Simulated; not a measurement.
# SrF2: how the settings move a single-point run

Aim: see which settings change the result for SrF2, by how much, and at what cost.

Program: an electronic-structure code. Level of theory: reference: DFT, PBE, PAW with the program's default frozen-core files, fully relativistic files with spin-orbit coupling. These are calculated values, not measurements.

## 1. Starting point

It takes space group Fm-3m (No. 225, cubic). Conventional cell: a = 5.799 Å, b = 5.799 Å, c = 5.799 Å, α = 90.00°, β = 90.00°, γ = 90.00°. Sr (site symmetry m-3m) has 8 F at 2.51 Å as nearest neighbours. F (site symmetry -43m) has 4 Sr at 2.51 Å as nearest neighbours.

As a file:

```cif
data_structure
_symmetry_space_group_name_H-M 'P 1'
_symmetry_Int_Tables_number 1
_cell_length_a 4.1002
_cell_length_b 4.1002
_cell_length_c 4.1002
_cell_angle_alpha 60.000
_cell_angle_beta 60.000
_cell_angle_gamma 60.000
_cell_volume 48.74
loop_
_atom_site_label
_atom_site_type_symbol
_atom_site_fract_x
_atom_site_fract_y
_atom_site_fract_z
_atom_site_occupancy
Sr1 Sr 0.00000 0.00000 0.00000 1
F1 F 0.75000 0.75000 0.75000 1
F2 F 0.25000 0.25000 0.25000 1
```

## 2. Baseline

Input file input.yaml:

```yaml
crystal:
  lattice:
    - [0.0, 2.8992853027, 2.8992853027]
    - [2.8992853027, 0.0, 2.8992853027]
    - [2.8992853027, 2.8992853027, 0.0]
  atoms:
    - { symbol: Sr, position: [0.0, 0.0, 0.0] }
    - { symbol: F, position: [0.75, 0.75, 0.75] }
    - { symbol: F, position: [0.25, 0.25, 0.25] }
kpoints:
  mp_grid: { grid: [7, 7, 7] }
  band_path:
    path:
      - [0.0, 0.0, 0.0]
      - [0.5, 0.0, 0.5]
      - [0.625, 0.25, 0.625]
      - [0.375, 0.375, 0.75]
      - [0.0, 0.0, 0.0]
      - [0.5, 0.5, 0.5]
      - [0.5, 0.25, 0.75]
      - [0.5, 0.0, 0.5]
    npoints: 5
scf:
  occupations: { method: fermi_dirac, width: 0.03 }
hamiltonian:
  xc: pbe
  pseudopotentials: { kind: paw_fr }
output:
  forces: true
  stress: true
  eigenvalues: true
  efg: { contact_densities: true }
magnetization:
  noncollinear: true
  spin_orbit: true
```

On the command line:

```console
$ dft run input.yaml --threads 1 --pin off --max-ram 4096MiB --backend cpu --events-out ev --progress --plain --runs-dir out
```

Excerpt of the output:

```text
[...]
Basis set: ecut = 420 eV, 941 PW (Γ), exchange–correlation on 60×60×60 points (8 copies of the dense FFT grid, shifted against one another)
[...]
Magnetic group: BNS 225.117 (UNI 1619), of the structure as read, at distance tolerance 3.7e-5 Å
k-points: 20 of 343
[...]
SCF iter   1: F=—  HF=-5170.275441 eV  |F-HF|=—  |Δ(HF+E_count)|=         —  Δρ=1.32e-1  dr2=7.78e0  dr2_m=0.00e0 (ungated)  ethr=3.10e-3  |M|=0.00e0 ∫|m|=0.00e0 μB  |m|>n=0.0e0 m-floor=0.0e0 τ_xc=0.0e0  β_m=0.30  ⟨swp⟩=9.2  Hψ=2037  notcnv=0  defer=2
preconditioner: auto → none  [insulator: Δε(μ)=4.711 eV  Ē_g=16.005 eV  σ=0.030 eV  W_gap=1.00  n_scr=14 (ndim 8)  ℏωp=24.9 eV  f_vac=0.000  D(μ)=0.00/eV (n_scr^D=0)  ε∞_Penn≈3.4]
SCF iter   2: F=—  HF=-5167.994590 eV  |F-HF|=—  |Δ(HF+E_count)|=    2.28e0  Δρ=3.09e-2  dr2=7.14e-1  dr2_m=0.00e0 (ungated)  ethr=3.10e-3  |M|=0.00e0 ∫|m|=0.00e0 μB  |m|>n=0.0e0 m-floor=0.0e0 τ_xc=0.0e0  β_m=0.32  ⟨swp⟩=3.6  Hψ=779  notcnv=0  defer=46
[...]
SCF iter   7: F=—  HF=-5167.809796 eV  |F-HF|=—  |Δ(HF+E_count)|=   4.39e-7  Δρ=1.77e-5  dr2=1.89e-7  dr2_m=0.00e0 (ungated)  ethr=4.17e-10  |M|=0.00e0 ∫|m|=0.00e0 μB  |m|>n=0.0e0 m-floor=0.0e0 τ_xc=0.0e0  β_m=0.80  ⟨swp⟩=14.2  Hψ=2019  notcnv=0
SCF iter   8: F=-5167.809796 eV  HF=-5167.809796 eV  |F-HF|=1.21e-8  |Δ(HF+E_count)|=   6.44e-8  Δρ=4.86e-6  dr2=1.37e-8  dr2_m=0.00e0 (ungated)  ethr=4.17e-10  |M|=0.00e0 ∫|m|=0.00e0 μB  |m|>n=0.0e0 m-floor=0.0e0 τ_xc=0.0e0  ⟨swp⟩=4.2  Hψ=1031  notcnv=0
[...]
SCF converged after 8 iterations
Magnetization: |M| = 0.0000 μB,  M = (+0.0000, +0.0000, +0.0000) μB
[...]
Free energy (F): -5167.809796 eV
[...]
E sigma→0 (E₀):  -5167.809796 eV
Fermi energy:    6.630183 eV
[...]
  P = ⅓ Tr σ = 2.0879 GPa (20.879 kbar)
[...]
```

It took 16 s on 1 thread of Arm Neoverse V1, shared host; peak memory 0.45 GiB.

## 3. Variant: chi_scale 0.1, xc lda

Edit input.yaml of step 2 so:

```diff
@@ -24,4 +24,5 @@
   occupations: { method: fermi_dirac, width: 0.03 }
+  initial_density: { chi_scale: 0.1 }
 hamiltonian:
-  xc: pbe
+  xc: lda
   pseudopotentials: { kind: paw_fr }
```

On the command line:

```console
$ dft run input.yaml --threads 1 --pin off --max-ram 4096MiB --backend cpu --events-out ev --progress --plain --runs-dir out
```

Log:

```text
Engine: dft
Pseudopotentials: kind: paw_fr
Pseudopotential: Sr, paw_fr, valence charge 10, recommended cutoff 420 eV (normal)#standard-fr
Pseudopotential: F, paw_fr, valence charge 7, recommended cutoff 420 eV (normal)#standard-fr
Functional definition: SPW92
  exchange = slater_x
  correlation = pw_c
non-collinear run that drives no moment, with spin-orbit: no starting moment large enough to seed its density (crystal.atoms[].spin), no starting occupations that ask for one, no magnetisation constraint and no magnetic field, so the semilocal B_xc is pinned to zero
Crystal: 3 atoms, lattice volume = 48.742 Å³
Basis set: ecut = 420 eV, 941 PW (Γ)
Bands: 32, of which v1, the nominal top of the filled ones, is band 24 counted from 1 (23 counted from 0)
Symmetry: 48 space group operations + 48 with time reversal
Magnetic group: BNS 225.117 (UNI 1619), of the structure as read, at distance tolerance 3.7e-5 Å
k-points: 20 of 343
Projection manifold: j_resolved (fully-relativistic pseudo-atomic orbitals)
Non-local potential: Sr, projectors of the file, l = 0: 3, l = 1: 4, l = 2: 4
Non-local potential: F, projectors of the file, l = 0: 2, l = 1: 4, l = 2: 2
PAW form: soft (Blöchl's): semilocal exchange-correlation on the pseudo side does not see the compensation charge
PAW frozen core: Sr, regenerated for the run's functional, and the local potential with it (the file was generated under x = pbe(κ = 0.804, μ = 0.2195149727645171), c = pbe(β = 0.06672455060314922))
PAW frozen core: F, regenerated for the run's functional, and the local potential with it (the file was generated under x = pbe(κ = 0.804, μ = 0.2195149727645171), c = pbe(β = 0.06672455060314922))
PAW one-centre angular grid: Sr, 110 points (default); XC on 64 Gauss nodes
PAW one-centre angular grid: F, 110 points (default); XC on 64 Gauss nodes
Initial density: superposition of atomic densities (chi_scale 0.1, normalization cell, long waves kept (reshape's long-wave potential 0.00 eV rms))
Initial wavefunctions: pseudopotential atomic-orbital guess
Functional: x = slater, c = lda
SCF iter   1: F=—  HF=-5041.909793 eV  |F-HF|=—  |Δ(HF+E_count)|=         —  Δρ=1.51e-1  dr2=9.86e0  dr2_m=0.00e0 (ungated)  ethr=3.10e-3  |M|=0.00e0 ∫|m|=0.00e0 μB  |m|>n=0.0e0 m-floor=0.0e0 τ_xc=0.0e0  β_m=0.30  ⟨swp⟩=9.3  Hψ=2053  notcnv=0  defer=2
preconditioner: auto → none  [insulator: Δε(μ)=4.428 eV  Ē_g=15.739 eV  σ=0.030 eV  W_gap=1.00  n_scr=14 (ndim 8)  ℏωp=24.9 eV  f_vac=0.000  D(μ)=0.00/eV (n_scr^D=0)  ε∞_Penn≈3.5]
SCF iter   2: F=—  HF=-5039.091479 eV  |F-HF|=—  |Δ(HF+E_count)|=    2.82e0  Δρ=3.12e-2  dr2=6.77e-1  dr2_m=0.00e0 (ungated)  ethr=3.10e-3  |M|=0.00e0 ∫|m|=0.00e0 μB  |m|>n=0.0e0 m-floor=0.0e0 τ_xc=0.0e0  β_m=0.31  ⟨swp⟩=4.0  Hψ=814  notcnv=0  defer=48
SCF iter   3: F=—  HF=-5038.896836 eV  |F-HF|=—  |Δ(HF+E_count)|=   1.95e-1  Δρ=1.67e-2  dr2=2.07e-1  dr2_m=0.00e0 (ungated)  ethr=2.82e-3  |M|=0.00e0 ∫|m|=0.00e0 μB  |m|>n=0.0e0 m-floor=0.0e0 τ_xc=0.0e0  β_m=0.50  ⟨swp⟩=3.9  Hψ=539  notcnv=0  defer=48
SCF iter   4: F=—  HF=-5038.844261 eV  |F-HF|=—  |Δ(HF+E_count)|=   5.26e-2  Δρ=4.30e-3  dr2=5.68e-3  dr2_m=0.00e0 (ungated)  ethr=8.62e-4  |M|=0.00e0 ∫|m|=0.00e0 μB  |m|>n=0.0e0 m-floor=0.0e0 τ_xc=0.0e0  β_m=0.67  ⟨swp⟩=3.1  Hψ=663  notcnv=0  defer=48
SCF iter   5: F=—  HF=-5038.846406 eV  |F-HF|=—  |Δ(HF+E_count)|=   2.15e-3  Δρ=9.52e-4  dr2=3.12e-4  dr2_m=0.00e0 (ungated)  ethr=2.37e-5  |M|=0.00e0 ∫|m|=0.00e0 μB  |m|>n=0.0e0 m-floor=0.0e0 τ_xc=0.0e0  β_m=0.72  ⟨swp⟩=2.0  Hψ=596  notcnv=0  defer=48
SCF iter   6: F=—  HF=-5038.846330 eV  |F-HF|=—  |Δ(HF+E_count)|=   7.63e-5  Δρ=7.33e-5  dr2=3.04e-6  dr2_m=0.00e0 (ungated)  ethr=1.30e-6  |M|=0.00e0 ∫|m|=0.00e0 μB  |m|>n=0.0e0 m-floor=0.0e0 τ_xc=0.0e0  β_m=0.86  ⟨swp⟩=2.0  Hψ=416  notcnv=0  defer=48
SCF iter   7: F=—  HF=-5038.846324 eV  |F-HF|=—  |Δ(HF+E_count)|=   5.85e-6  Δρ=1.73e-5  dr2=1.99e-7  dr2_m=0.00e0 (ungated)  ethr=1.27e-8  |M|=0.00e0 ∫|m|=0.00e0 μB  |m|>n=0.0e0 m-floor=0.0e0 τ_xc=0.0e0  β_m=0.80  ⟨swp⟩=2.2  Hψ=556  notcnv=0  defer=48
SCF iter   8: F=-5038.846324 eV  HF=-5038.846324 eV  |F-HF|=1.88e-8  |Δ(HF+E_count)|=   6.39e-8  Δρ=5.52e-6  dr2=2.13e-8  dr2_m=0.00e0 (ungated)  ethr=4.17e-10  |M|=0.00e0 ∫|m|=0.00e0 μB  |m|>n=0.0e0 m-floor=0.0e0 τ_xc=0.0e0  ⟨swp⟩=12.5  Hψ=1655  notcnv=0
SCF 1 converged in 8 iterations: F = -5038.846324 eV  dr2 = 2.13e-8
NSCF: frozen V_eff on 36 k-points
SCF converged after 8 iterations
Magnetization: |M| = 0.0000 μB,  M = (+0.0000, +0.0000, +0.0000) μB
Absolute magnetization: 0.0000 μB (∫|m|)
  site 0: m = (+0.0000, +0.0000, +0.0000) μB, |m| = 0.0000 μB  (R = 1.04 Å)
  site 1: m = (+0.0000, +0.0000, +0.0000) μB, |m| = 0.0000 μB  (R = 1.04 Å)
  site 2: m = (+0.0000, +0.0000, +0.0000) μB, |m| = 0.0000 μB  (R = 1.04 Å)
Free energy (F): -5038.846324 eV
Harris-Foulkes:  -5038.846324 eV  (|F-HF|=1.88e-8)
Internal energy: -5038.846324 eV  (E = F + TS)
E sigma→0 (E₀):  -5038.846324 eV
Fermi energy:    5.999916 eV
--- Per-component energies (eV) ---
  E_band       = -151.953769
  E_kinetic    = 656.837415
  E_local      = -1804.082947  (includes V_loc(G=0)·N_el)
  E_nonlocal   = 357.654158
  E_hartree    = 590.247100
  E_xc         = -328.793479
  E_vxc        = -365.371796  (∫ρ·V_xc dr)
  E_paw        = -2972.652030  (= ΣΔE_a)
  E_vpaw       = -177.492285  (= ΣTr[D̂ρ^β])
  E_aug_tail   = 0.004113  (compensation charges beyond the density's cutoff)
  E_ewald      = -1538.582311
  E_core_change = 0.521657  (= ΣΔE_core)
  E_smearing   = -0.000000  (= −TS)
  E_closure    = -0.000000  (closes the sum)
  Σ components = -5038.846324   (vs F -5038.846324, Δ=0.00e0)
--- Forces (eV/Å), atoms counted from 1 ---
  atom   1  Sr    -0.00000000    -0.00000000    -0.00000000
  atom   2  F      0.00000000     0.00000000    -0.00000000
  atom   3  F      0.00000000    -0.00000000    -0.00000000
  max |Σ_I F_I| component: 9.25e-18 eV/Å
--- Stress (GPa, compression-positive) ---
       -5.125699       0.000000       0.000000
        0.000000      -5.125699      -0.000000
       -0.000000      -0.000000      -5.125699
  P = ⅓ Tr σ = -5.1257 GPa (-51.257 kbar)
--- Band table (eV; the first three rows and the last of 20) ---
  k-point 0: bands = ["-27.1780", "-27.1780", "-16.3086", "-16.3086", "-15.8732", "-15.8732", "-9.9193", "-9.9193", "-8.7541", "-8.7541", "-8.7541", "-8.7541", "0.8995", "0.8995", "0.9458", "0.9458", "0.9458", "0.9458", "2.5155", "2.5155", "2.6015", "2.6015", "2.6015", "2.6015", "9.2474", "9.2474", "12.6596", "12.6596", "12.6596", "12.6596", "15.1856", "15.1856"]
  k-point 1: bands = ["-27.1666", "-27.1666", "-16.3317", "-16.3317", "-15.9073", "-15.9073", "-9.9204", "-9.9204", "-8.7723", "-8.7723", "-8.7497", "-8.7497", "1.0008", "1.0008", "1.0368", "1.0368", "1.1235", "1.1235", "2.3620", "2.3620", "2.4932", "2.4932", "2.5408", "2.5408", "9.7470", "9.7470", "12.6641", "12.6641", "12.6655", "12.6655", "14.9593", "14.9593"]
  k-point 2: bands = ["-27.1407", "-27.1407", "-16.3630", "-16.3630", "-16.0073", "-16.0073", "-9.9222", "-9.9222", "-8.8126", "-8.8126", "-8.7316", "-8.7316", "1.2111", "1.2111", "1.2476", "1.2476", "1.5430", "1.5430", "2.0045", "2.0045", "2.3410", "2.3410", "2.4048", "2.4048", "10.8524", "10.8524", "12.6972", "12.6972", "12.7005", "12.7005", "14.3831", "14.3831"]
  k-point 19: bands = ["-27.0978", "-27.0978", "-16.3232", "-16.3232", "-16.2583", "-16.2583", "-9.9333", "-9.9333", "-8.8795", "-8.8795", "-8.6868", "-8.6868", "0.9662", "0.9662", "1.3829", "1.3829", "1.9557", "1.9557", "2.0668", "2.0668", "2.4663", "2.4663", "2.5760", "2.5760", "10.9373", "10.9373", "13.1959", "13.1959", "13.3541", "13.3541", "13.6398", "13.6398"]
```

It took 14 s on 1 thread of Arm Neoverse V1, shared host; peak memory 0.44 GiB.

Total energies don't compare across a change of functional; the pressure goes from 2.1 to -5.1 GPa and the gap on the mesh goes from 6.97 to 6.59 eV. At this fixed cell a lower pressure means that this functional prefers a smaller volume than the reference.

## 4. Again, with occupations.method gaussian, occupations.width 0.15

Edit input.yaml of step 2 so:

```diff
@@ -23,3 +23,3 @@
 scf:
-  occupations: { method: fermi_dirac, width: 0.03 }
+  occupations: { method: gaussian, width: 0.15 }
 hamiltonian:
```

On the command line:

```console
$ dft run input.yaml --threads 1 --pin off --max-ram 4096MiB --backend cpu --events-out ev --progress --plain --runs-dir out
```

Log:

```text
[... 4 set-up lines as earlier in the session ...]
Functional definition: PBE
  parameter kappa = 0.804
  parameter beta = 0.06672455060314922
  exchange = pbe_x(kappa = kappa, mu = beta*pi^2/3)
  correlation = pbe_c(beta = beta)
non-collinear run that drives no moment, with spin-orbit: no starting moment large enough to seed its density (crystal.atoms[].spin), no starting occupations that ask for one, no magnetisation constraint and no magnetic field, so the semilocal B_xc is pinned to zero
Crystal: 3 atoms, lattice volume = 48.742 Å³
Basis set: ecut = 420 eV, 941 PW (Γ), exchange–correlation on 60×60×60 points (8 copies of the dense FFT grid, shifted against one another)
Bands: 32, of which v1, the nominal top of the filled ones, is band 24 counted from 1 (23 counted from 0)
[... 1 set-up line as earlier in the session ...]
Magnetic group: BNS 225.117 (UNI 1619), of the structure as read, at distance tolerance 3.7e-5 Å
k-points: 20 of 343
Projection manifold: j_resolved (fully-relativistic pseudo-atomic orbitals)
[... 7 set-up lines as earlier in the session ...]
Functional: x = pbe(κ = 0.804, μ = 0.2195149727645171), c = pbe(β = 0.06672455060314922)
SCF iter   1: F=—  HF=-5170.275397 eV  |F-HF|=—  |Δ(HF+E_count)|=         —  Δρ=1.31e-1  dr2=7.74e0  dr2_m=0.00e0 (ungated)  ethr=3.10e-3  |M|=0.00e0 ∫|m|=0.00e0 μB  |m|>n=0.0e0 m-floor=0.0e0 τ_xc=0.0e0  β_m=0.30  ⟨swp⟩=9.1  Hψ=2029  notcnv=0
preconditioner: auto → none  [insulator: Δε(μ)=4.711 eV  Ē_g=16.005 eV  σ=0.150 eV  W_gap=1.00  n_scr=14 (ndim 8)  ℏωp=24.9 eV  f_vac=0.000  D(μ)=0.00/eV (n_scr^D=0)  ε∞_Penn≈3.4]
SCF iter   2: F=—  HF=-5167.995573 eV  |F-HF|=—  |Δ(HF+E_count)|=    2.28e0  Δρ=3.09e-2  dr2=7.15e-1  dr2_m=0.00e0 (ungated)  ethr=3.10e-3  |M|=0.00e0 ∫|m|=0.00e0 μB  |m|>n=0.0e0 m-floor=0.0e0 τ_xc=0.0e0  β_m=0.32  ⟨swp⟩=3.6  Hψ=778  notcnv=0  defer=46
SCF iter   3: F=—  HF=-5167.810904 eV  |F-HF|=—  |Δ(HF+E_count)|=   1.85e-1  Δρ=1.62e-2  dr2=1.89e-1  dr2_m=0.00e0 (ungated)  ethr=2.98e-3  |M|=0.00e0 ∫|m|=0.00e0 μB  |m|>n=0.0e0 m-floor=0.0e0 τ_xc=0.0e0  β_m=0.48  ⟨swp⟩=3.1  Hψ=547  notcnv=0  defer=46
SCF iter   4: F=—  HF=-5167.803603 eV  |F-HF|=—  |Δ(HF+E_count)|=   7.30e-3  Δρ=5.14e-3  dr2=8.32e-3  dr2_m=0.00e0 (ungated)  ethr=7.87e-4  |M|=0.00e0 ∫|m|=0.00e0 μB  |m|>n=0.0e0 m-floor=0.0e0 τ_xc=0.0e0  β_m=0.68  ⟨swp⟩=2.8  Hψ=609  notcnv=0  defer=46
SCF iter   5: F=—  HF=-5167.809792 eV  |F-HF|=—  |Δ(HF+E_count)|=   6.19e-3  Δρ=5.14e-4  dr2=1.11e-4  dr2_m=0.00e0 (ungated)  ethr=3.47e-5  |M|=0.00e0 ∫|m|=0.00e0 μB  |m|>n=0.0e0 m-floor=0.0e0 τ_xc=0.0e0  β_m=0.75  ⟨swp⟩=2.0  Hψ=557  notcnv=0  defer=46
SCF iter   6: F=—  HF=-5167.809791 eV  |F-HF|=—  |Δ(HF+E_count)|=   1.24e-6  Δρ=6.62e-5  dr2=1.87e-6  dr2_m=0.00e0 (ungated)  ethr=4.62e-7  |M|=0.00e0 ∫|m|=0.00e0 μB  |m|>n=0.0e0 m-floor=0.0e0 τ_xc=0.0e0  β_m=0.87  ⟨swp⟩=2.3  Hψ=446  notcnv=0  defer=46
SCF iter   7: F=—  HF=-5167.809796 eV  |F-HF|=—  |Δ(HF+E_count)|=   5.58e-6  Δρ=1.63e-5  dr2=1.57e-7  dr2_m=0.00e0 (ungated)  ethr=4.17e-10  |M|=0.00e0 ∫|m|=0.00e0 μB  |m|>n=0.0e0 m-floor=0.0e0 τ_xc=0.0e0  β_m=0.81  ⟨swp⟩=13.9  Hψ=2015  notcnv=0
SCF iter   8: F=-5167.809796 eV  HF=-5167.809796 eV  |F-HF|=9.35e-9  |Δ(HF+E_count)|=   5.32e-8  Δρ=4.35e-6  dr2=1.07e-8  dr2_m=0.00e0 (ungated)  ethr=4.17e-10  |M|=0.00e0 ∫|m|=0.00e0 μB  |m|>n=0.0e0 m-floor=0.0e0 τ_xc=0.0e0  ⟨swp⟩=4.0  Hψ=1004  notcnv=0
SCF 1 converged in 8 iterations: F = -5167.809796 eV  dr2 = 1.07e-8
NSCF: frozen V_eff on 36 k-points
SCF converged after 8 iterations
Magnetization: |M| = 0.0000 μB,  M = (+0.0000, +0.0000, +0.0000) μB
Absolute magnetization: 0.0000 μB (∫|m|)
  site 0: m = (+0.0000, +0.0000, +0.0000) μB, |m| = 0.0000 μB  (R = 1.04 Å)
  site 1: m = (+0.0000, +0.0000, +0.0000) μB, |m| = 0.0000 μB  (R = 1.04 Å)
  site 2: m = (+0.0000, +0.0000, +0.0000) μB, |m| = 0.0000 μB  (R = 1.04 Å)
Free energy (F): -5167.809796 eV
Harris-Foulkes:  -5167.809796 eV  (|F-HF|=9.35e-9)
Internal energy: -5167.809796 eV  (E = F + TS)
E sigma→0 (E₀):  -5167.809796 eV
Fermi energy:    6.584454 eV
--- Per-component energies (eV) ---
  E_band       = -144.210798
  E_kinetic    = 661.322020
  E_local      = -1803.989069  (includes V_loc(G=0)·N_el)
  E_nonlocal   = 349.124931
  E_hartree    = 595.955445
  E_xc         = -335.219843
  E_vxc        = -369.561679  (∫ρ·V_xc dr)
  E_paw        = -3096.425144  (= ΣΔE_a)
  E_vpaw       = -173.025146  (= ΣTr[D̂ρ^β])
  E_aug_tail   = 0.004176  (compensation charges beyond the density's cutoff)
  E_ewald      = -1538.582311
  E_smearing   = -0.000000  (= −TS)
  E_closure    = 0.000000  (closes the sum)
  Σ components = -5167.809796   (vs F -5167.809796, Δ=0.00e0)
--- Forces (eV/Å), atoms counted from 1 ---
  atom   1  Sr    -0.00000000     0.00000000     0.00000000
  atom   2  F     -0.00000000    -0.00000000    -0.00000000
  atom   3  F     -0.00000000     0.00000000     0.00000000
  max |Σ_I F_I| component: 9.25e-18 eV/Å
--- Stress (GPa, compression-positive) ---
        2.087827       0.000000      -0.000000
        0.000000       2.087827       0.000000
        0.000000       0.000000       2.087827
  P = ⅓ Tr σ = 2.0878 GPa (20.878 kbar)
--- Band table (eV; the first three rows and the last of 20) ---
  k-point 0: bands = ["-26.9537", "-26.9537", "-16.2619", "-16.2619", "-15.8589", "-15.8589", "-9.6482", "-9.6482", "-8.5002", "-8.5002", "-8.5002", "-8.5002", "1.3907", "1.3907", "1.4371", "1.4371", "1.4371", "1.4371", "2.9589", "2.9589", "3.0428", "3.0428", "3.0428", "3.0428", "10.0671", "10.0671", "13.2396", "13.2396", "13.2396", "13.2396", "15.6873", "15.6873"]
  k-point 1: bands = ["-26.9427", "-26.9427", "-16.2829", "-16.2829", "-15.8906", "-15.8906", "-9.6496", "-9.6496", "-8.5171", "-8.5171", "-8.4966", "-8.4966", "1.4891", "1.4891", "1.5251", "1.5251", "1.6077", "1.6077", "2.8156", "2.8156", "2.9384", "2.9384", "2.9840", "2.9840", "10.5583", "10.5583", "13.2474", "13.2474", "13.2486", "13.2486", "15.4640", "15.4640"]
  k-point 2: bands = ["-26.9178", "-26.9178", "-16.3109", "-16.3109", "-15.9832", "-15.9832", "-9.6523", "-9.6523", "-8.5546", "-8.5546", "-8.4815", "-8.4815", "1.6940", "1.6940", "1.7303", "1.7303", "2.0132", "2.0132", "2.4753", "2.4753", "2.7893", "2.7893", "2.8507", "2.8507", "11.6514", "11.6514", "13.2846", "13.2846", "13.2876", "13.2876", "14.9372", "14.9372"]
  k-point 19: bands = ["-26.8766", "-26.8766", "-16.2738", "-16.2738", "-16.2145", "-16.2145", "-9.6634", "-9.6634", "-8.6185", "-8.6185", "-8.4419", "-8.4419", "1.4676", "1.4676", "1.8608", "1.8608", "2.4105", "2.4105", "2.5215", "2.5215", "2.9105", "2.9105", "3.0188", "3.0188", "11.6640", "11.6640", "13.7698", "13.7698", "13.9147", "13.9147", "14.2083", "14.2083"]
```

Run time: 15 s. Hardware: 1 thread of Arm Neoverse V1, shared host; peak memory 0.45 GiB.

The changed input (smearing) leaves the energy the same to the digits printed.

## 5. Side by side

```csv
run,ending,energy change,pressure (GPa),gap (eV),force (eV/Å),cycles,time
reference,converged,0,2.1,6.97,0.00,8,16 s
"1: chi_scale 0.1, xc lda",converged,not comparable,-5.1,6.59,0.00,8,14 s
"2: occupations.method gaussian, occupations.width 0.15",converged,0.0 meV/atom (σ→0),2.1,6.97,0.00,8,15 s
```

Residual by cycle in the longest SCF loop of each run; runs are numbered as in the table. The quantity is the density residual dr2, in eV.

```csv
cycle,reference,run 1,run 2
1,7.78,9.86,7.74
2,0.714,0.677,0.715
3,0.189,0.207,0.189
4,0.00827,0.00568,0.00832
5,1.2e-4,3.1e-4,1.1e-4
6,2.0e-6,3.0e-6,1.9e-6
7,1.9e-7,2.0e-7,1.6e-7
8,1.4e-8,2.1e-8,1.1e-8
```

What this shows: «occupations.method gaussian, occupations.width 0.15» leaves the energy as it was. The pressure spans -5.1 to 2.1 GPa over the reference and the converged variants. The gap spans 6.59 to 6.97 eV over the reference and the converged variants.

These are semilocal Kohn-Sham gaps, which aren't the measured quantity.
